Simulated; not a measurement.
**How much do the gradients of NaLaMgWO6 depend on the method?**

Cell: a structure deposited in the COD whose atoms were relaxed with PBE, the cell held.

```cif
data_NaLaMgWO6
_symmetry_space_group_name_H-M 'C2/m'
_symmetry_Int_Tables_number 12
_cell_length_a 7.8074
_cell_length_b 7.8158
_cell_length_c 7.8977
_cell_angle_alpha 90.000
_cell_angle_beta 90.136
_cell_angle_gamma 90.000
loop_
_atom_site_label
_atom_site_type_symbol
_atom_site_symmetry_multiplicity
_atom_site_Wyckoff_symbol
_atom_site_fract_x
_atom_site_fract_y
_atom_site_fract_z
Na Na 4 h 0.5000 0.7494 0.5000
La La 4 g 0.5000 0.7473 0.0000
Mg Mg 4 i 0.7481 0.0000 0.7451
W W 4 i 0.2480 0.0000 0.7332
O9 O 4 i 0.6959 0.0000 0.4911
O11 O 4 i 0.8056 0.0000 0.0061
O13 O 4 i 0.4903 0.0000 0.8097
O15 O 4 i 0.0099 0.0000 0.7032
O17 O 8 j 0.2518 0.7581 0.7681
```

One atom of each set is listed; the run and its k-mesh use a cell of 20 atoms with edges of 5.52, 5.52, 7.90 Å.

First run. Computed with an electronic-structure code: DFT, PBE, plane waves and PAW, scalar-relativistic, 420 eV cutoff, Γ-centred 4×4×3 k-points, Fermi–Dirac smearing 0.02 eV.

| site | V_zz (10²¹ V/m²) | η |
| --- | --- | --- |
| Na | -0.91 | 0.08 |
| La | -14.77 | 0.40 |
| Mg | -0.43 | 0.05 |
| W | 8.84 | 0.42 |
| O9 | -1.06 | 0.91 |
| O11 | 2.28 | 0.16 |
| O13 | 1.89 | 0.49 |
| O15 | -0.85 | 0.51 |
| O17 | 1.33 | 0.70 |

Second run. The same atoms and settings, except that the gradients are read without the response of the frozen cores to their surroundings (frozen_core: stored), which the first run includes.

**Question.** Given the first result, estimate the second.

**Answer.** 

| site | V_zz | η | change of V_zz |
| --- | --- | --- | --- |
| Na | -0.90 | 0.08 | +0.01 |
| La | -14.35 | 0.40 | +0.42 |
| Mg | -0.45 | 0.05 | -0.02 |
| W | 8.73 | 0.46 | -0.11 |
| O9 | -1.07 | 0.87 | -0.01 |
| O11 | 2.35 | 0.16 | +0.07 |
| O13 | 1.96 | 0.48 | +0.07 |
| O15 | -0.86 | 0.57 | -0.01 |
| O17 | 1.39 | 0.68 | +0.06 |

The largest change of V_zz is on La, from -14.77 to -14.35. In per cent, |V_zz| changes by -2 on Na, -3 on La, -1 on W, +2 to +5 on O (all sites that start above 0.5).

At this cell the principal stresses reach 5 GPa in size with PBE, which can matter for small gradients. Without spin–orbit coupling the gradients at and beside W can be off by some per cent, at some sites by more.

Cost: of two timed runs behind this (inputs of 20 atoms), the shorter took 13 s of wall time and the longer 57 s, on one thread of AMD EPYC 9R45 (Zen 5). Launch command: `dft run input.yaml --threads 1 --pin off --max-ram 3072MiB --backend cpu --events-out ev --progress --plain --runs-dir out`. The hosts were shared, and the program was a development build.
